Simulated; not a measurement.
YAl$_{2}$Si$_{2}$: computed DOS

```
Y Al Si
1.0
     4.19500    0.00000    0.00000
    -2.09750    3.63298    0.00000
     0.00000    0.00000    6.58100
Y Al Si
1 2 2
Direct
  0.00000 0.00000 0.00000
  0.33333 0.66667 0.64440
  0.66667 0.33333 0.35560
  0.33333 0.66667 0.25990
  0.66667 0.33333 0.74010
```

The cell is COD entry 1521447, as deposited and not checked against the literature; nothing was relaxed.

Spin polarisation is left out, and whether a magnetic state lies lower isn't shown here.

Method: DFT, PBE, all-electron LAPW, scalar-relativistic.

Numerical set-up: a Γ-centred 9×9×5 k mesh, Fermi–Dirac smearing of 0.05 eV, basis error target 0.5 meV/atom, no spin polarisation.

States per eV and cell, averaged over 0.6 eV, from -11.2 to 1.2 eV, with energies (bin centres) from the Fermi level; empty bins are left out. 

```json
{"E (eV)": "-11.0", "total": "0.16"}
{"E (eV)": "-10.4", "total": "0.79"}
{"E (eV)": "-9.8", "total": "0.92"}
{"E (eV)": "-9.2", "total": "1.53"}
{"E (eV)": "-8.6", "total": "1.29"}
{"E (eV)": "-8.0", "total": "1.98"}
{"E (eV)": "-6.2", "total": "1.55"}
{"E (eV)": "-5.6", "total": "1.53"}
{"E (eV)": "-5.0", "total": "1.84"}
{"E (eV)": "-4.4", "total": "1.70"}
{"E (eV)": "-3.8", "total": "1.77"}
{"E (eV)": "-3.2", "total": "3.45"}
{"E (eV)": "-2.6", "total": "2.78"}
{"E (eV)": "-2.0", "total": "3.14"}
{"E (eV)": "-1.4", "total": "1.86"}
{"E (eV)": "-0.8", "total": "0.85"}
{"E (eV)": "-0.2", "total": "1.39"}
{"E (eV)": "0.4", "total": "1.47"}
{"E (eV)": "1.0", "total": "3.09"}
```

Cost: the run behind this (5 atoms in its input) took 37 s (wall time) on 2 threads (processor not recorded). The program was a development build.
